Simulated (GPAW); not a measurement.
# TiRh3 (Pm-3m) in GPAW: notebook

One crystal, TiRh3, is run at these levels: PBEsol, LDA; tasks: band structure, equation of state.

Everything below comes from runs of GPAW 26.7.0. Logs are shortened: lines on timing, memory, paths and dates and some standing lists are left out, and cuts for length are marked. The log counts tension as positive stress, the text compression.

## 1. Starting point

It takes space group Pm-3m (No. 221, cubic). Conventional cell: a = 3.822 Å, b = 3.822 Å, c = 3.822 Å, α = 90.00°, β = 90.00°, γ = 90.00°. Rh (site symmetry 4/mmm) has 8 Rh at 2.70 Å and 4 Ti at 2.70 Å as nearest neighbours. Ti (site symmetry m-3m) is surrounded by 12 Rh at 2.70 Å.

## 2. Band structure, PBEsol

The input, run.py:

```python
from ase import Atoms
from ase.dft.bandgap import bandgap
from ase.io import write
from ase.units import GPa
from gpaw import GPAW, PW, setup_paths

setup_paths.insert(0, '.')

atoms = Atoms(['Rh', 'Rh', 'Rh', 'Ti'],
              cell=[[3.822, 0.0, 0.0],
                    [0.0, 3.822, 0.0],
                    [0.0, 0.0, 3.822]],
              scaled_positions=[[0.5, 0.5, 0.0],
                                [0.5, 0.0, 0.5],
                                [0.0, 0.5, 0.5],
                                [0.0, 0.0, 0.0]],
              pbc=True)

calc = GPAW(mode=PW(600),
            xc='PBEsol',
            kpts={'size': (7, 7, 7), 'gamma': True},
            occupations={'name': 'fermi-dirac', 'width': 0.05},
            nbands=50,
            convergence={'density': 1e-05, 'energy': 1e-05},
            maxiter=150,
            txt='gpaw.txt')
atoms.calc = calc
energy = atoms.get_potential_energy()
forces = atoms.get_forces()
stress = atoms.get_stress()
calc.write('gs.gpw')
write('result.traj', atoms)
print(f'Energy: {energy:.6f} eV')
print('Forces (eV/A):')
print(forces.round(4))
print('Stress (GPa):', (stress / GPa).round(3))
print('Fermi level:', round(calc.get_fermi_level(), 4), 'eV')
print(f'Gap: {bandgap(calc)[0]:.4f} eV, direct: {bandgap(calc, direct=True)[0]:.4f} eV')

path = atoms.cell.bandpath('GXMGRX,MR', npoints=100, eps=1e-4)
bs_calc = calc.fixed_density(kpts=path, symmetry='off', nbands=69,
                             convergence={'bands': 'CBM+6.0', 'eigenstates': 1e-6}, txt='bands.txt')
bs = bs_calc.band_structure()
bs.write('bs.json')
print(f'Gap on the path: {bandgap(bs_calc)[0]:.4f} eV')
```

Potentials or basis: PAW data sets generated in the run's folder for this functional, pw.

Command:

```bash
$ gpaw-setup -f PBEsol Rh Ti
$ OMP_NUM_THREADS=1 python run.py
```

gpaw.txt:

```text
__  _  _
 | _ |_)|_||  |
 |__||  | ||/\| - 26.7.0

Input parameters:
  mode=PW(ecut=600.0),
  convergence={'density': 1e-05, 'energy': 1e-05},
  kpts=MonkhorstPack(size=(7, 7, 7), gamma=True),
  maxiter=150,
  nbands=50,
  occupations=Occupations(name='fermi-dirac', width=0.05),
  xc=XC(name='PBEsol')

Diagonalizing LCAO Hamiltonian
Converting LCAO to pw mode
   .--------.
  /|        |
 * |        |
 |Rh        |
 | |  Rh    |
 | .--------.
 |/    Rh  /
 Ti-------*

Atoms  # Å, Bohr magnetons
|   | symbol |        x |        y |        z |    initial magnetic moments |
|---|--------|----------|----------|----------|-----------------------------|
| 0 |     Rh | 1.911000 | 1.911000 | 0.000000 | ( 0.0000,  0.0000,  0.0000) |
| 1 |     Rh | 1.911000 | 0.000000 | 1.911000 | ( 0.0000,  0.0000,  0.0000) |
| 2 |     Rh | 0.000000 | 1.911000 | 1.911000 | ( 0.0000,  0.0000,  0.0000) |
| 3 |     Ti | 0.000000 | 0.000000 | 0.000000 | ( 0.0000,  0.0000,  0.0000) |

Unit cell  # Å
| periodic |        x |        y |        z |  lengths |    angles |
|----------|----------|----------|----------|----------|-----------|
|      yes | 3.822000 | 0.000000 | 0.000000 | 3.822000 | 90.000000 |
|      yes | 0.000000 | 3.822000 | 0.000000 | 3.822000 | 90.000000 |
|      yes | 0.000000 | 0.000000 | 3.822000 | 3.822000 | 90.000000 |

Number of symmetries: 48
Symmetry operations  # r_c * U_cc + t_c -> r_c
|    | kind |            matrix            |
|----|------|------------------------------|
|  0 |  E   |  1, 0, 0,  0, 1, 0,  0, 0, 1 |
|  1 |  σ   |  1, 0, 0,  0, 1, 0,  0, 0,-1 |
|  2 |  σ   |  1, 0, 0,  0, 0, 1,  0, 1, 0 |
|  3 |  C4  |  1, 0, 0,  0, 0, 1,  0,-1, 0 |
|  4 |  C4  |  1, 0, 0,  0, 0,-1,  0, 1, 0 |
|  5 |  σ   |  1, 0, 0,  0, 0,-1,  0,-1, 0 |
|  6 |  σ   |  1, 0, 0,  0,-1, 0,  0, 0, 1 |
|  7 |  C2  |  1, 0, 0,  0,-1, 0,  0, 0,-1 |
|  8 |  σ   |  0, 1, 0,  1, 0, 0,  0, 0, 1 |
|  9 |  C2  |  0, 1, 0,  1, 0, 0,  0, 0,-1 |
| 10 |  C3  |  0, 1, 0,  0, 0, 1,  1, 0, 0 |
| 11 |  S6  |  0, 1, 0,  0, 0, 1, -1, 0, 0 |
| 12 |  S6  |  0, 1, 0,  0, 0,-1,  1, 0, 0 |
| 13 |  C3  |  0, 1, 0,  0, 0,-1, -1, 0, 0 |
| 14 |  C4  |  0, 1, 0, -1, 0, 0,  0, 0, 1 |
| 15 |  S4  |  0, 1, 0, -1, 0, 0,  0, 0,-1 |
| 16 |  C3  |  0, 0, 1,  1, 0, 0,  0, 1, 0 |
| 17 |  S6  |  0, 0, 1,  1, 0, 0,  0,-1, 0 |
| 18 |  σ   |  0, 0, 1,  0, 1, 0,  1, 0, 0 |
| 19 |  C4  |  0, 0, 1,  0, 1, 0, -1, 0, 0 |
| 20 |  C2  |  0, 0, 1,  0,-1, 0,  1, 0, 0 |
| 21 |  S4  |  0, 0, 1,  0,-1, 0, -1, 0, 0 |
| 22 |  S6  |  0, 0, 1, -1, 0, 0,  0, 1, 0 |
| 23 |  C3  |  0, 0, 1, -1, 0, 0,  0,-1, 0 |
| 24 |  S6  |  0, 0,-1,  1, 0, 0,  0, 1, 0 |
| 25 |  C3  |  0, 0,-1,  1, 0, 0,  0,-1, 0 |
| 26 |  C4  |  0, 0,-1,  0, 1, 0,  1, 0, 0 |
| 27 |  σ   |  0, 0,-1,  0, 1, 0, -1, 0, 0 |
| 28 |  S4  |  0, 0,-1,  0,-1, 0,  1, 0, 0 |
| 29 |  C2  |  0, 0,-1,  0,-1, 0, -1, 0, 0 |
| 30 |  C3  |  0, 0,-1, -1, 0, 0,  0, 1, 0 |
| 31 |  S6  |  0, 0,-1, -1, 0, 0,  0,-1, 0 |
| 32 |  C4  |  0,-1, 0,  1, 0, 0,  0, 0, 1 |
| 33 |  S4  |  0,-1, 0,  1, 0, 0,  0, 0,-1 |
| 34 |  S6  |  0,-1, 0,  0, 0, 1,  1, 0, 0 |
| 35 |  C3  |  0,-1, 0,  0, 0, 1, -1, 0, 0 |
| 36 |  C3  |  0,-1, 0,  0, 0,-1,  1, 0, 0 |
| 37 |  S6  |  0,-1, 0,  0, 0,-1, -1, 0, 0 |
| 38 |  σ   |  0,-1, 0, -1, 0, 0,  0, 0, 1 |
| 39 |  C2  |  0,-1, 0, -1, 0, 0,  0, 0,-1 |
| 40 |  σ   | -1, 0, 0,  0, 1, 0,  0, 0, 1 |
| 41 |  C2  | -1, 0, 0,  0, 1, 0,  0, 0,-1 |
| 42 |  C2  | -1, 0, 0,  0, 0, 1,  0, 1, 0 |
| 43 |  S4  | -1, 0, 0,  0, 0, 1,  0,-1, 0 |
| 44 |  S4  | -1, 0, 0,  0, 0,-1,  0, 1, 0 |
| 45 |  C2  | -1, 0, 0,  0, 0,-1,  0,-1, 0 |
| 46 |  C2  | -1, 0, 0,  0,-1, 0,  0, 0, 1 |
| 47 |  i   | -1, 0, 0,  0,-1, 0,  0, 0,-1 |

BZ-sampling:
  Number of BZ points: 343
  Number of IBZ points: 20

  Monkhorst-Pack size: [7, 7, 7]
  Monkhorst-Pack shift: [0, 0, 0]

K-points  # in reciprocal-cell coordinates
|     |                                coordinates |     weight |
|-----|--------------------------------------------|------------|
|   0 | (  0.00000000,   0.00000000,   0.00000000) | 0.00291545 |
|   1 | (  0.14285714,   0.00000000,   0.00000000) | 0.01749271 |
|   2 | (  0.14285714,   0.14285714,   0.00000000) | 0.03498542 |
|   3 | (  0.14285714,   0.14285714,   0.14285714) | 0.02332362 |
|   4 | (  0.28571429,   0.00000000,   0.00000000) | 0.01749271 |
|   5 | (  0.28571429,   0.14285714,   0.00000000) | 0.06997085 |
|   6 | (  0.28571429,   0.14285714,   0.14285714) | 0.06997085 |
|   7 | (  0.28571429,   0.28571429,   0.00000000) | 0.03498542 |
|   8 | (  0.28571429,   0.28571429,   0.14285714) | 0.06997085 |
|   9 | (  0.28571429,   0.28571429,   0.28571429) | 0.02332362 |
| ... |                                            |            |
|  19 | (  0.42857143,   0.42857143,   0.42857143) | 0.02332362 |

Plane wave coefficients: 1876
Cutoff: 600.0 eV

Spin-components: 1 (collinear spins)
Bands:           50
Projectors:      24
Spin-degeneracy: 2
Datatype:        complex128

Parallelization:
  kpt:    1
  domain: 1
  band:   1

Density:
  Valence electrons: 57.0
  Components: 1
  Grid points: [24 24 24]
  Charge: 0.0  # |e|

Potential:
  Grid points: [24 24 24]

species:
  Rh:
    name:    Rhodium
    Z:       45.0
    valence: 15
    core:    30
    charge:  0.0  # [|e|]
    compensation charges:
      type: gauss
      rc: 0.38  # [Å]
      lmax: 2
    cutoffs:
      filter: 2.48  # [Å]
      core: 2.35  # [Å]
    projectors
    | kind |    occ | energy [eV] | rcut [Å] |
    |------|--------|-------------|----------|
    |   5s |  1.000 |      -4.322 |    1.270 |
    |   4p |  6.000 |     -50.387 |    1.381 |
    |   5p |  0.000 |      -0.797 |    1.381 |
    |   4d |  8.000 |      -5.955 |    1.244 |
    |    s |        |      22.889 |    1.270 |
    |    d |        |      21.257 |    1.244 |

    Using partial waves for Rh as LCAO basis

  Ti:
    name:    Titanium
    Z:       22.0
    valence: 12
    core:    10
    charge:  0.0  # [|e|]
    compensation charges:
      type: gauss
      rc: 0.38  # [Å]
      lmax: 2
    cutoffs:
      filter: 2.23  # [Å]
      core: 1.02  # [Å]
    projectors
    | kind |    occ | energy [eV] | rcut [Å] |
    |------|--------|-------------|----------|
    |   3s |  2.000 |     -62.441 |    1.270 |
    |   4s |  2.000 |      -4.477 |    1.270 |
    |   3p |  6.000 |     -38.776 |    1.058 |
    |   4p |  0.000 |      -1.449 |    1.058 |
    |   3d |  2.000 |      -4.275 |    1.058 |
    |    d |        |      22.937 |    1.058 |

    Using partial waves for Ti as LCAO basis

Reference energy: -413406.731986  # eV

eigensolver:
  PPCG
  Converge bands: occupied
  niter=2

density mixing:
  MSR1-Mixer
  Pratt-step length: 0.05
  Maximum mixing coefficient: 0.75
  Old densities: 10
  SVD Regularization: 0.005
  Good broyden scale: 1.0
  Trust region scale: 1.0
  Backstep threshold: 4.0
  History deletion threshold: 6.0
  Fourier metric: weight=20.0, sigma=0.015

occupation numbers:
  Fermi-Dirac:
    width: 0.0500  # eV

poisson solver:
  ecut: 4800.0  # eV

xc functional:
  name: PBEsol with 2 nearest neighbor stencil

convergence criteria:
- Maximum integral of absolute [dens]ity change: 1e-05 electrons / valence electron
- Maximum [total energy] change in last 3 cyles: 1e-05 eV / valence electron
- Maximum integral of absolute [eigenst]ate change: 4e-08 eV^2 / valence electron
maximum number of iterations: 150

SCF iterations
|iter     | |      energy | eigst |  dens |
|---------|-|-------------|-------|-------|
|iter:   1| |  -37.239871 | +0.35 |       |
|iter:   2| |  -36.317109 | -1.69 | -1.03 |
|iter:   3| |  -34.567368 | -1.46 | -1.11 |
|iter:   4| |  -34.264587 | -2.02 | -1.42 |
|iter:   5| |  -34.213783 | -2.69 | -1.91 |
|iter:   6| |  -34.209838 | -2.60 | -2.27 |
|iter:   7| |  -34.210160 | -4.19 | -2.89 |
|iter:   8| |  -34.210298c| -4.81 | -3.43 |
|iter:   9| |  -34.210351c| -5.43 | -3.69 |
|iter:  10| |  -34.210357c| -6.30 | -4.52 |
|iter:  11| |  -34.210358c| -7.01 | -5.29c|
|iter:  12| |  -34.210358c| -7.74c| -5.87c|

Converged in 12 steps
Energy contributions relative to reference atoms: (reference = -413406.731986)

Energy contributions:
  Kinetic:         -11.381855
  Coulomb:           2.452436
  Zero:             -0.074765
  External:          0.000000
  Xc:              -25.189339
  Entropy:          -0.033671
  Spinorbit:         0.000000
  ----------------------------
  Free energy:     -34.227193
  Extrapolated:    -34.210358

dipole moment: (-23.844014, -23.844014, -23.844014)  # |e|*Ang

Fermi level: 11.071
Eigenvalues  # (at kpt = [0.000, 0.000, 0.000])
| band index |      eig [eV] | occ [0-2] |
|------------|---------------|-----------|
|          0 |       -45.597 |     2.000 |
|        ... |               |           |
|         17 |         6.013 |     2.000 |
|         18 |         6.013 |     2.000 |
|         19 |         6.013 |     2.000 |
|         20 |         9.027 |     2.000 |
|         21 |         9.027 |     2.000 |
|         22 |         9.027 |     2.000 |
|         23 |        10.890 |     1.948 |
|         24 |        10.890 |     1.948 |
|         25 |        11.915 |     0.000 |
|         26 |        12.396 |     0.000 |
|         27 |        12.396 |     0.000 |
|         28 |        12.396 |     0.000 |
|         29 |        13.765 |     0.000 |
|         30 |        13.765 |     0.000 |
|         31 |        14.429 |     0.000 |
|         32 |        14.429 |     0.000 |
|        ... |               |           |
|         49 |        33.228 |     0.000 |

No gap
No difference between direct/indirect transitions

Forces  # eV/Ang
|        x |        y |        z |
|----------|----------|----------|
| -0.00000 | -0.00000 |  0.00000 |  # Rh   0
|  0.00000 |  0.00000 |  0.00000 |  # Rh   1
| -0.00000 |  0.00000 |  0.00000 |  # Rh   2
| -0.00000 |  0.00000 | -0.00000 |  # Ti   3

Stress tensor  # eV/Ang^3
|        x |        y |        z |
|----------|----------|----------|
| 0.017202 | 0.000000 | 0.000000 |
| 0.000000 | 0.017202 | 0.000000 |
| 0.000000 | 0.000000 | 0.017202 |

# Writing to gs.gpw (mode='')
```

Run time: 3.5 min. Hardware: 1 thread of Arm Neoverse V1, shared host; peak memory 0.48 GiB.

Results:

```
Free energy             : -34.2272 eV
Pressure                : -2.8 GPa
Band gap along the path : none (metal or under the smearing width)
```

Levels at the corners of the path, in eV from the Fermi level:
| point | band 25 | band 26 | band 27 | band 28 | band 29 | band 30 | band 31 | band 32 |
| --- | --- | --- | --- | --- | --- | --- | --- | --- |
| Γ | -0.18 | 0.84 | 1.33 | 1.33 | 1.33 | 2.69 | 2.69 | 3.36 |
| X | -1.22 | -1.07 | -1.07 | -0.89 | 0.11 | 1.09 | 1.09 | 1.33 |
| M | -1.58 | -1.50 | -1.50 | -1.12 | -0.73 | -0.71 | 1.48 | 1.48 |
| Γ | -0.18 | 0.84 | 1.33 | 1.33 | 1.33 | 2.69 | 2.69 | 3.36 |
| R | -1.53 | 0.90 | 0.90 | 0.90 | 0.99 | 1.08 | 1.08 | 1.08 |
| X | -1.22 | -1.07 | -1.07 | -0.89 | 0.11 | 1.09 | 1.09 | 1.33 |
| M | -1.58 | -1.50 | -1.50 | -1.12 | -0.73 | -0.71 | 1.48 | 1.48 |
| R | -1.53 | 0.90 | 0.90 | 0.90 | 0.99 | 1.08 | 1.08 | 1.08 |

## 3. Band structure, LDA

run.py: that of step 2 with these lines changed.

```diff
@@ -4,5 +4,3 @@
 from ase.units import GPa
-from gpaw import GPAW, PW, setup_paths
-
-setup_paths.insert(0, '.')
+from gpaw import GPAW, PW
 
@@ -19,3 +17,3 @@
 calc = GPAW(mode=PW(600),
-            xc='PBEsol',
+            xc='LDA',
             kpts={'size': (7, 7, 7), 'gamma': True},
```

Potentials or basis: the program's PAW data sets (release 1.2.1) made for this functional, pw.

Command:

```bash
$ OMP_NUM_THREADS=1 python run.py
```

It took 3.4 min on 1 thread of Arm Neoverse V1, shared host; peak memory 0.48 GiB.

The run converged. Its results:

| Quantity | Value |
| --- | --- |
| Free energy | -36.3144 eV |
| Pressure | -9.1 GPa |
| Band gap along the path | none (metal or under the smearing width) |

Levels at the corners of the path, in eV from the Fermi level:
```
point  band 26  band 27  band 28  band 29  band 30  band 31
    Γ     0.85     1.32     1.32     1.32     2.67     2.67
    X    -1.08    -1.08    -0.89     0.12     1.07     1.07
    M    -1.49    -1.49    -1.12    -0.75    -0.70     1.46
    Γ     0.85     1.32     1.32     1.32     2.67     2.67
    R     0.89     0.89     0.89     1.02     1.13     1.13
    X    -1.08    -1.08    -0.89     0.12     1.07     1.07
    M    -1.49    -1.49    -1.12    -0.75    -0.70     1.46
    R     0.89     0.89     0.89     1.02     1.13     1.13
```

## 4. Equation of state, LDA

The input, run.py:

```python
from ase import Atoms
from ase.eos import EquationOfState
from ase.io import Trajectory
from ase.units import GPa
from gpaw import GPAW, PW

atoms = Atoms(['Rh', 'Rh', 'Rh', 'Ti'],
              cell=[[3.822, 0.0, 0.0],
                    [0.0, 3.822, 0.0],
                    [0.0, 0.0, 3.822]],
              scaled_positions=[[0.5, 0.5, 0.0],
                                [0.5, 0.0, 0.5],
                                [0.0, 0.5, 0.5],
                                [0.0, 0.0, 0.0]],
              pbc=True)

traj = Trajectory('eos.traj', 'w')
volumes, energies = [], []
for x in [0.94, 0.96, 0.98, 1.0, 1.02, 1.04, 1.06]:
    a = atoms.copy()
    a.set_cell(atoms.cell * x**(1 / 3), scale_atoms=True)
    calc = GPAW(mode=PW(600),
                xc='LDA',
                kpts={'size': (7, 7, 7), 'gamma': True},
                occupations={'name': 'fermi-dirac', 'width': 0.05},
                nbands=50,
                convergence={'density': 1e-05, 'energy': 1e-05},
                maxiter=150,
                txt=f'eos-{x:.2f}.txt')
    a.calc = calc
    energies.append(a.get_potential_energy(force_consistent=True))
    volumes.append(a.get_volume())
    p = -a.get_stress()[:3].mean() / GPa
    calc.write(f'eos-{x:.2f}.gpw')
    traj.write(a)
    print(f'{x:.2f} {volumes[-1]:10.4f} A^3 {energies[-1]:14.6f} eV {p:9.3f} GPa', flush=True)

v0, e0, B = EquationOfState(volumes, energies, eos='birchmurnaghan').fit()
print(f'V0 = {v0:.4f} A^3, E0 = {e0:.6f} eV, B0 = {B / GPa:.2f} GPa')
```

Command:

```bash
$ OMP_NUM_THREADS=1 python run.py
```

Run time: 5.7 min. Hardware: 1 thread of Arm Neoverse V1, shared host; peak memory 0.35 GiB.

The run converged. Its results:

```
Equilibrium volume                      : 13.48 Å³/atom
Bulk modulus                            : 275 GPa
Pressure derivative of the bulk modulus : 4.9
```

Energy against volume, from the lowest point:
```tsv
volume (Å³/atom)	energy (meV/atom)
13.120	8.24
13.399	0.00
13.678	2.06
13.958	13.18
14.237	32.39
14.516	58.73
14.795	91.36
```

## 5. Overview

```tsv
task	level	potentials or basis	band path	band points	pressure (GPa)
band structure	PBEsol	PAW data sets generated in the run's folder for this functional, pw	GXMGRX,MR	100	-2.8
band structure	LDA	the program's PAW data sets (release 1.2.1) made for this functional, pw	GXMGRX,MR	100	-9.1
equation of state	LDA	the program's PAW data sets (release 1.2.1) made for this functional, pw	-	-	-
```

Alike in all rows: no spin polarisation; cell as given; k mesh 7 × 7 × 7; cutoff (eV) 600; smearing fermi-dirac 0.05 eV.

Absolute energies hang on the potentials; compare differences alone.
